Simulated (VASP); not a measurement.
Crystal: HfS2.

```
Hf S
1.0
     3.63966    0.00000    0.00000
    -1.81983    3.15204    0.00000
     0.00000    0.00000    6.05556
Hf S
1 2
Direct
  0.00000 0.00000 0.00000
  0.33333 0.66667 0.23605
  0.66667 0.33333 0.76395
```

The cell is a database's computed one.

```yaml
Program: VASP 6.6.1
Task: relaxation of cell and atoms
Functional: LDA
Potentials_or_basis: VASP PAW LDA potentials, release 64 (Hf_pv, S)
Cutoff: 600 eV
k_mesh: 8 × 8 × 5
Occupations: fermi-dirac, width 0.05 eV
Spin: no spin polarisation
```

At the start: pressure -4.2 GPa; volume 23.16 Å³/atom.

**Question.** How do energy, volume and symmetry change on relaxing?

**Answer.** Over 22 steps the energy falls by 23.5 meV/atom and the volume is 20.74 Å³/atom (-10.4 %); space group P-3m1 (No. 164, to 0.05 Å).

Step by step:
| step | energy change (eV) | largest force (eV/Å) | pressure (GPa) | volume (Å³) |
| --- | --- | --- | --- | --- |
| 1 | 0.0000 | 0.2511 | -4.20 | 69.47 |
| 2 | 0.0295 | 1.0590 | 6.26 | 63.54 |
| 3 | -0.0391 | 0.2728 | -0.14 | 66.83 |
| 4 | -0.0454 | 0.1829 | -0.19 | 66.45 |
| 5 | -0.0484 | 0.0817 | -0.23 | 66.03 |
| 6 | -0.0485 | 0.0570 | -0.25 | 65.93 |
| 7 | -0.0521 | 0.0864 | 0.01 | 65.37 |
| 8 | -0.0600 | 0.1737 | 0.92 | 63.70 |
| 9 | -0.0540 | 0.3428 | 3.25 | 60.39 |
| 10 | -0.0612 | 0.2491 | 1.60 | 62.65 |
| 11 | -0.0622 | 0.2347 | 1.58 | 62.59 |
| 12 | -0.0648 | 0.1927 | 1.34 | 62.41 |
| 13 | -0.0685 | 0.1101 | 0.89 | 62.05 |
| 14 | -0.0687 | 0.0553 | 0.11 | 61.33 |
| 15 | -0.0698 | 0.0242 | 0.49 | 61.67 |
| 16 | -0.0700 | 0.0170 | 0.38 | 61.80 |
| 17 | -0.0703 | 0.0053 | 0.08 | 62.15 |
| 18 | -0.0703 | 0.0082 | 0.05 | 62.19 |
| 19 | -0.0703 | 0.0095 | 0.02 | 62.21 |
| 20 | -0.0703 | 0.0072 | 0.02 | 62.20 |
| 21 | -0.0703 | 0.0042 | 0.02 | 62.20 |
| 22 | -0.0704 | 0.0010 | 0.00 | 62.21 |

Final structure:
```
CELL_PARAMETERS angstrom
3.55475 0.00000 0.00000
-1.77737 3.07850 0.00000
0.00000 0.00000 5.68499
ATOMIC_POSITIONS crystal
Hf 0.00000 0.00000 0.00000
S 0.33333 0.66667 0.25399
S 0.66667 0.33333 0.74601
```

The LDA cell relaxation behind this (3 atoms in its input) took 10 min on one MPI rank of Intel Xeon Platinum 8488C (Sapphire Rapids). The command was `mpirun -np 1 vasp_std > vasp.out`. The host was shared, so the time is rough.
